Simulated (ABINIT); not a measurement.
# LiO (P1) in ABINIT: convergence with smearing width

Aim: find how far smearing width must go before the results for LiO settle, at PBE. This setting moves, with any that are tied to it; all else stays.

Program: ABINIT 10.8.3 (patched build). These are calculated values, not measurements. Logs are shortened: lines on timing, memory, paths and dates and some standing lists are left out, and cuts for length are marked. The log counts tension as positive stress, the text compression.

**1. The cell of the first run**

The typed cell holds 2 atoms: a = 2.672 Å, b = 2.672 Å, c = 2.132 Å, α = 90.00°, β = 90.00°, γ = 90.00°.

The cell comes from a database or a generator and needn't be the stable form of this composition.

The cell isn't the ideal one: atoms moved at random, drawn with an rms of 0.05 Å.

**2. With smearing width 0.272 eV**

run.abi reads:

```
# Pseudopotentials
pp_dirpath "./"
pseudos "O.GGA_PBE-JTH.xml, Li.GGA_PBE-JTH.xml"

# Structure
acell 5.0486036529 5.0486036529 4.02867311
rprim
     1.0000000000     0.0000000000     0.0000000000
     0.0000000000     1.0000000000     0.0000000000
     0.0000000000     0.0000000000     1.0000000000
ntypat 2
znucl 8 3
natom 2
typat 1 2
xred
     0.5025760000     0.4870040000     0.4942330000
     0.0144600000     0.0163860000    -0.0179770000
chkprim 0
chksymtnons 0
tolsym 1.0e-6

# Plane-wave basis
ecut 23.0
pawecutdg 45.0
pawxcdev 0

# k points
kptopt 1
ngkpt 10 10 12
nshiftk 1
shiftk 0.0 0.0 0.0

# Exchange and correlation
ixc 11

# Bands and occupations
nband 9
occopt 4
tsmear 0.272 eV

# SCF cycle
nstep 100
tolvrs 1.0e-9

# Output
iomode 3
prtwf 0
prtden 0
prteig 0
prtebands 0
```

Potentials or basis: JTH PAW PBE v2.0.

Started as:

```console
abinit run.abi > log 2>&1
```

Run time: 54 s. Hardware: 1 thread of Arm Neoverse V2, shared host; peak memory 0.16 GiB.

It converged, with:

* Free energy: -644.0388 eV
* Pressure: -1.5 GPa
* Largest force: 0.130 eV/Å
* Band gap on the k mesh: none (metal or under the smearing width)
* Valence electrons inside the program's atomic spheres: O 4.40; Li 2.10

**3. With smearing width 0.2 eV**

Changes to run.abi since step 2:

```diff
@@ -38,3 +38,3 @@
 occopt 4
-tsmear 0.272 eV
+tsmear 0.2 eV
```

Potentials or basis: JTH PAW PBE v2.0.

Started as:

```console
abinit run.abi > log 2>&1
```

Run time: 54 s. Hardware: 1 thread of Arm Neoverse V2, shared host; peak memory 0.16 GiB.

Results (log left out):

```
Free energy                                           : -644.0377 eV
Pressure                                              : -1.5 GPa
Largest force                                         : 0.130 eV/Å
Band gap on the k mesh                                : none (metal or under the smearing width)
Valence electrons inside the program's atomic spheres : O 4.40; Li 2.10
```

**4. With smearing width 0.136 eV**

Changes to run.abi since step 3:

```diff
@@ -38,3 +38,3 @@
 occopt 4
-tsmear 0.2 eV
+tsmear 0.136 eV
```

Started as:

```console
abinit run.abi > log 2>&1
```

It took 53 s on 1 thread of Arm Neoverse V2, shared host; peak memory 0.16 GiB.

It converged, with:

| Quantity | Value |
| --- | --- |
| Free energy | -644.0372 eV |
| Pressure | -1.6 GPa |
| Largest force | 0.130 eV/Å |
| Band gap on the k mesh | none (metal or under the smearing width) |
| Valence electrons inside the program's atomic spheres | O 4.40; Li 2.10 |

**5. With smearing width 0.1 eV**

Changes to run.abi since step 4:

```diff
@@ -38,3 +38,3 @@
 occopt 4
-tsmear 0.136 eV
+tsmear 0.1 eV
```

Started as:

```console
abinit run.abi > log 2>&1
```

Run time: 53 s. Hardware: 1 thread of Arm Neoverse V2, shared host; peak memory 0.16 GiB.

The run converged. Its results:

* Free energy: -644.0372 eV
* Pressure: -1.6 GPa
* Largest force: 0.130 eV/Å
* Band gap on the k mesh: none (metal or under the smearing width)
* Valence electrons inside the program's atomic spheres: O 4.40; Li 2.10

**6. With smearing width 0.05 eV**

Changes to run.abi since step 5:

```diff
@@ -38,3 +38,3 @@
 occopt 4
-tsmear 0.1 eV
+tsmear 0.05 eV
```

Potentials or basis: JTH PAW PBE v2.0.

Started as:

```console
abinit run.abi > log 2>&1
```

Wall time 58 s (1 thread of Arm Neoverse V2, shared host); peak memory 0.16 GiB.

It converged, with:

| Property | Result |
| --- | --- |
| Free energy | -644.0374 eV |
| Pressure | -1.5 GPa |
| Largest force | 0.130 eV/Å |
| Band gap on the k mesh | none (metal or under the smearing width) |
| Valence electrons inside the program's atomic spheres | O 4.40; Li 2.10 |

**7. With smearing width 0.025 eV**

Changes to run.abi since step 6:

```diff
@@ -38,3 +38,3 @@
 occopt 4
-tsmear 0.05 eV
+tsmear 0.025 eV
```

Started as:

```console
abinit run.abi > log 2>&1
```

It took 58 s on 1 thread of Arm Neoverse V2, shared host; peak memory 0.16 GiB.

The run converged. Its results:

```
Free energy                                           : -644.0374 eV
Pressure                                              : -1.5 GPa
Largest force                                         : 0.130 eV/Å
Band gap on the k mesh                                : none (metal or under the smearing width)
Valence electrons inside the program's atomic spheres : O 4.40; Li 2.10
```

**8. With smearing width 0.01 eV**

Changes to run.abi since step 7:

```diff
@@ -38,3 +38,3 @@
 occopt 4
-tsmear 0.025 eV
+tsmear 0.01 eV
```

Potentials or basis: JTH PAW PBE v2.0.

Started as:

```console
abinit run.abi > log 2>&1
```

run.abo:

```text
.Version 10.8.3 of ABINIT
 Symmetries : space group P1 (#  1); Bravais aP (primitive triclinic)
================================================================================
 Values of the parameters that define the memory need of the present run
     intxc =       0    ionmov =       0      iscf =      17    lmnmax =       9
     lnmax =       5     mgfft =      24  mpssoang =       2    mqgrid =    3001
     natom =       2  nloc_mem =       2    nspden =       1   nspinor =       1
    nsppol =       1      nsym =       1    n1xccc =       1    ntypat =       2
    occopt =       4   xclevel =       2
       mpw =         560          nfft =       10368          nkpt =         604
 PAW method is used; the additional fine FFT grid is defined by:
   mgfftf=        32    nfftf =     27648
================================================================================
================================================================================

--------------------------------------------------------------------------------
------------- Echo of variables that govern the present computation ------------
--------------------------------------------------------------------------------
 -outvars: echo values of preprocessed input variables --------
            acell      5.0486036529E+00  5.0486036529E+00  4.0286731100E+00 Bohr
              amu      1.59994000E+01  6.94100000E+00
          chkprim           0
      chksymtnons           0
             ecut      2.30000000E+01 Hartree
                       outvar_i_n : Printing only first  50 k-points.
              ixc          11
                       outvar_i_n : Printing only first  50 k-points.
         kptrlatt       10    0    0      0   10    0      0    0   12
          kptrlen      4.83440773E+01
            natom           2
            nband           9
            ngfft          24      24      18
          ngfftdg          32      32      27
             nkpt         604
            nstep         100
             nsym           1
[... 176 lines left out ...]
 prteigrs : prtvol=0 or 1, do not print more k-points.

--- !EnergyTerms
iteration_state     : {dtset: 1, }
comment             : Components of total free energy in Hartree
kinetic             :  9.06628682891365E+00
hartree             :  4.47333055321787E+00
xc                  : -3.59378756208587E+00
Ewald energy        : -1.66237853475403E+01
psp_core            :  9.04082632791219E-01
local_psp           : -1.49702772114691E+01
PAW spherical_terms : -2.92378399289186E+00
internal            : -2.36679340990643E+01
'-kT*entropy'       : -3.12915163774659E-07
total_energy        : -2.36679344119795E+01
total_energy_eV     : -6.44037304928920E+02
...

--- !EnergyTermsDC
iteration_state     : {dtset: 1, }
comment             : '"Double-counting" decomposition of free energy'
band_energy         : -4.29135963574665E+00
Ewald energy        : -1.66237853475403E+01
psp_core            :  9.04082632791219E-01
xc_dc               : -3.40783558218680E+00
PAW spherical_terms : -2.49036892299874E-01
internal            : -2.36679348249824E+01
'-kT*entropy'       : -3.12915163774659E-07
total_energy_dc     : -2.36679351378975E+01
total_energy_dc_eV  : -6.44037324682155E+02
...

--- !EnergyTermsWithPAWCore
iteration_state     : {dtset: 1, }
comment             : 'Components of total free energy, including PAW core contributions'
Total energy        : -8.27800392600602E+01
Total energy DC     : -8.27800399859782E+01
Total energy (eV)   : -2.25255962176297E+03
Total energy DC (eV): -2.25255964151620E+03
...

 Cartesian components of stress tensor (hartree/bohr^3)
  sigma(1 1)= -7.98120017E-06  sigma(3 2)=  4.71626841E-06
  sigma(2 2)= -7.18822303E-06  sigma(3 1)=  2.18450107E-06
  sigma(3 3)=  1.68552033E-04  sigma(2 1)= -9.99828395E-06

-Cartesian components of stress tensor (GPa)         [Pressure= -1.5042E+00 GPa]
- sigma(1 1)= -2.34815016E-01  sigma(3 2)=  1.38757407E-01
- sigma(2 2)= -2.11484823E-01  sigma(3 1)=  6.42702403E-02
- sigma(3 3)=  4.95897200E+00  sigma(2 1)= -2.94159670E-01

== END DATASET(S) ==============================================================
================================================================================

 -outvars: echo values of variables after computation  --------
            acell      5.0486036529E+00  5.0486036529E+00  4.0286731100E+00 Bohr
           etotal     -2.3667935138E+01
            fcart      1.0330366934E-03  2.2510982528E-03 -5.2614662223E-04
                      -1.0330366934E-03 -2.2510982528E-03  5.2614662223E-04
           strten     -7.9812001722E-06 -7.1882230337E-06  1.6855203252E-04
                       4.7162684087E-06  2.1845010658E-06 -9.9982839480E-06
           xangst      1.3426850561E+00  1.3010828075E+00  1.0536464358E+00
                       3.8631422734E-02  4.3776935886E-02 -3.8324842688E-02
             xred      5.0257600000E-01  4.8700400000E-01  4.9423300000E-01
                       1.4460000000E-02  1.6386000000E-02 -1.7977000000E-02
 Calculation completed.
```

Run time: 58 s. Hardware: 1 thread of Arm Neoverse V2, shared host; peak memory 0.16 GiB.

What came out:

- Free energy: -644.0373 eV
- Pressure: -1.5 GPa
- Largest force: 0.130 eV/Å
- Band gap on the k mesh: none (metal or under the smearing width)
- Valence electrons inside the program's atomic spheres: O 4.40; Li 2.10

**9. Summary**

| smearing width | energy less the tightest run (meV/atom) | pressure (GPa) | SCF cycles | CPU time (s) | peak memory (GiB) |
| --- | --- | --- | --- | --- | --- |
| 0.272 eV | -0.72 | -1.52 | 9 | 54 | 0.16 |
| 0.2 eV | -0.17 | -1.53 | 9 | 54 | 0.16 |
| 0.136 eV | 0.06 | -1.56 | 9 | 53 | 0.16 |
| 0.1 eV | 0.04 | -1.57 | 9 | 53 | 0.16 |
| 0.05 eV | -0.05 | -1.53 | 10 | 58 | 0.16 |
| 0.025 eV | -0.02 | -1.52 | 10 | 58 | 0.16 |
| 0.01 eV | 0.00 | -1.50 | 10 | 58 | 0.16 |

Against the tightest run, the energy stays within 1 meV/atom from 0.272 eV on; the pressure stays within 0.1 GPa from 0.272 eV on. Narrower smearing needs a denser k mesh, so at a fixed mesh the narrowest width isn't the most accurate. The tightest run that finished is the yardstick and may itself not be fully converged.

Caveats: an odd number of electrons without spin polarisation forces a metal; a magnetic or distorted state may lie lower.
